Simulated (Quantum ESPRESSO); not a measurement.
Set up this calculation in Quantum ESPRESSO 7.5, as the native input.

```yaml
Task: single point
Functional: PBE
Potentials_or_basis: SSSP 1.3 efficiency PBE
Cutoff: 748 eV
Density_cutoff: 5987 eV
k_mesh: 8 × 8 × 8
Occupations: fermi-dirac, width 0.05 eV
Spin: collinear spin, ferromagnetic start
Starting_moments: "[3.0, 0.0] μB"
Mixing_beta: 0.3
Most_SCF_iterations: 120
SCF_threshold: 4e-10 Ry
```

Crystal: NdAs.

```
Nd As
1.0
     0.00000    2.97900    2.97900
     2.97900    0.00000    2.97900
     2.97900    2.97900    0.00000
Nd As
1 1
Direct
  0.00000 0.00000 0.00000
  0.50000 0.50000 0.50000
```

These files were run (other wordings do the same):

pw.in

```
&CONTROL
  calculation = 'scf'
  prefix = 'pwscf'
  outdir = './tmp'
  pseudo_dir = './pseudo'
  tprnfor = .true.
  tstress = .true.
  disk_io = 'nowf'
/
&SYSTEM
  ibrav = 0
  nat = 2
  ntyp = 2
  ecutwfc = 55
  ecutrho = 440
  nbnd = 19
  occupations = 'smearing'
  smearing = 'fd'
  degauss = 0.00367493
  nspin = 2
  starting_magnetization(1) = 0.2143
  starting_magnetization(2) = 0
/
&ELECTRONS
  conv_thr = 4d-10
  electron_maxstep = 120
  mixing_beta = 0.3
/
ATOMIC_SPECIES
Nd   144.2420 Nd.paw.z_14.atompaw.wentzcovitch.v1.2.upf
As    74.9216 As.pbe-n-rrkjus_psl.0.2.UPF
CELL_PARAMETERS angstrom
   0.0000000000    2.9790000000    2.9790000000
   2.9790000000    0.0000000000    2.9790000000
   2.9790000000    2.9790000000    0.0000000000
ATOMIC_POSITIONS crystal
Nd     0.0000000000    0.0000000000    0.0000000000
As     0.5000000000    0.5000000000    0.5000000000
K_POINTS automatic
8 8 8 0 0 0
```

Potentials or basis: SSSP 1.3 efficiency PBE.

The run is started by

```sh
$ OMP_NUM_THREADS=1 pw.x -in pw.in > pw.out
```

Results of the run:

```
Pressure                                              : 1.3 GPa
Band gap on the k mesh                                : none (metal or under the smearing width)
Net moment                                            : 3.01 μB per cell
Absolute moment                                       : 3.37 μB per cell
Site moments                                          : Nd +3.07; As -0.16 μB
Valence electrons inside the program's atomic spheres : Nd 11.31; As 4.04
```

Caveat: the magnetic or orbital state may not be the lowest; spin-orbit coupling is left out, which moves the levels of the heavy elements; without U or exact exchange the f levels are misplaced, which can close gaps and shift moments and volumes.

Run time: 2.7 min on 1 thread of Arm Neoverse V1 (shared host), peak memory 0.62 GiB.
